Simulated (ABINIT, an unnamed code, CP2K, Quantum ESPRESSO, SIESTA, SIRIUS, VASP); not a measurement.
# Zr: 7 runs at one level of theory

```
CELL_PARAMETERS angstrom
3.23200 0.00000 0.00000
-1.61600 2.79899 0.00000
0.00000 0.00000 5.14700
ATOMIC_POSITIONS crystal
Zr 0.66667 0.33333 0.75000
Zr 0.33333 0.66667 0.25000
```

Alike in all runs: task single point; functional PBEsol; k mesh 9 × 9 × 5; occupations fermi-dirac, width 0.05 eV; no spin polarisation; no spin-orbit coupling. Pressure is positive in compression and, in plane waves, holds the error of the finite cutoff.

| program and potentials | plane-wave cutoff (eV) | notes | pressure (GPa) |
| --- | --- | --- | --- |
| CP2K, POTENTIAL_UZH Zr GTH-PBE-q12; TZVP-MOLOPT-PBE-GTH basis | - | atomic basis; potentials made for PBE | -2.38 |
| Quantum ESPRESSO, GBRV 1.5 PBEsol | 612 | - | -3.30 |
| SIESTA, files PseudoDojo sr-pbesol-0.4.1-standard, DZP (energy shift 0.003 Ry; two zetas on semicore shells) | - | atomic basis | -2.51 |
| VASP, PBE PAW files Zr_sv, 520 eV | 520 | potentials made for PBE | -3.23 |
| unnamed code, all-electron LAPW, scalar-relativistic | - | - | -3.26 |
| SIRIUS, PseudoDojo 0.4.1 PBEsol standard (scalar relativistic) | 915 | - | -3.20 |
| ABINIT, PseudoDojo NC SR PBEsol v0.4.1 standard | 898 | - | -3.21 |

The pressure spans -3.30 (Quantum ESPRESSO, GBRV 1.5 PBEsol) to -2.38 GPa (CP2K, POTENTIAL_UZH Zr GTH-PBE-q12; TZVP-MOLOPT-PBE-GTH basis), with all-electron results at -3.26. Rows in atomic bases carry the error of their basis and grid, which can be large.

The functional is the same throughout but for its coding, so the spread measures potentials, basis and numerics; runs on potential files found faulty are left out.

At this cell, which is close to the measured room-temperature lattice of hcp zirconium, every run gives a negative pressure, so PBEsol favours a smaller volume. This fits the functional's known tendency to contract 4d metals slightly. Its weaker gradient enhancement of exchange penalises compact, more uniform densities less than PBE does, and the partly filled d band, with mainly bonding states occupied, supplies the cohesion that resists expansion. Thermal expansion in the measured lattice probably accounts for a smaller part of the tension.

The plane-wave runs lie between -3.30 and -3.20 GPa, around the all-electron value of -3.26 GPa. VASP, at -3.23 GPa, is among them, which suggests that potentials made for PBE do little harm here when the semicore shell is treated as valence. Both atomic-basis runs show weaker tension, possibly because their orbitals are less flexible in describing the compressed metal. A single pressure doesn't show how the contraction would divide between the a and c axes.

How long it took:

- CP2K: on 1 thread of an Arm Neoverse V1, started by `OMP_NUM_THREADS=1 cp2k.psmp -i zr_scf.inp -o zr_scf.out`.
- Quantum ESPRESSO: on 2 cores (one MPI rank each) of an Arm Neoverse V2.
- SIESTA: on 1 thread of an Arm Neoverse V2, started by `siesta < Zr.fdf > Zr.out 2>&1`.
- VASP: on 1 core of an Intel Xeon Platinum 8375C (Ice Lake), started by `mpirun -np 1 vasp_std > vasp.out`.
- unnamed code: 7.1 s of wall time on 1 thread of an Intel Xeon Platinum 8488C (Sapphire Rapids), started by `dft run input.yaml --threads 1 --pin off --max-ram 3072MiB --backend cpu --events-out ev --progress --plain --runs-dir out`.
- SIRIUS: on 1 thread of an Arm Neoverse V2, started by `upf_to_json Zr.upf; OMP_NUM_THREADS=1 sirius.scf --input=sirius.json --output=out.json --task=0`.
- ABINIT: on 1 thread of an Arm Neoverse V1, started by `abinit run.abi > log 2>&1`.

Each run was timed once on a shared host, so it is rough. A run may also have computed things that aren't shown. The unnamed code was a development build. The version of Quantum ESPRESSO was 7.5.
